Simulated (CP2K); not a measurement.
InHg under changes of volume

One of the cells (24.344 Å³/atom); the others are scaled copies at fixed shape and fractional positions:

```
Hg In
1.0
     4.82568    0.00000    0.00000
     3.48882    3.33396    0.00000
     3.48882    1.39895    3.02625
Hg In
1 1
Direct
  0.00000 0.00000 0.00000
  0.50000 0.50000 0.50000
```

```yaml
Program: CP2K 2026.2
Functional: PBE
Potentials_or_basis: POTENTIAL_UZH Hg GTH-PBE-q12, In GTH-PBE-q13; TZVP-MOLOPT-PBE-GTH basis
Density_cutoff: 6123 eV
k_mesh: 9 × 9 × 9
Occupations: fermi-dirac, width 0.05 eV
Spin: no spin polarisation
```

```tsv
volume (Å³/atom)	energy over the lowest point (meV/atom)	pressure (GPa)
22.883	?	?
23.370	67.69	7.3
23.857	47.62	6.0
24.344	31.15	4.9
24.831	17.86	3.9
25.318	7.58	2.9
25.805	0.00	2.1
```

What does the run at 22.883 Å³/atom give?

Energy over the lowest point 92.09 meV/atom; pressure 8.8 GPa.

Worked out: A Birch-Murnaghan fit of order 3 (a polynomial in V^(-2/3)) to the other rows has no minimum within the range. It gives 91.63 meV/atom at 22.883 Å³/atom, against the run's 92.09, and -dE/dV = 8.6 GPa, against 8.8.

Energies are extrapolated to zero smearing.

Caveats: the basis of atomic orbitals isn't converged, which shifts pressures, moduli and gaps.

Run times: 7 timed runs behind this (PBE single point; inputs of 2 atoms) needed 2.3 to 3 min of wall time each (median 2.9 min), on one thread of Arm Neoverse V1. Launch command: `OMP_NUM_THREADS=1 cp2k.psmp -i inhg_eos.inp -o inhg_eos.out`. The hosts were shared with other jobs.
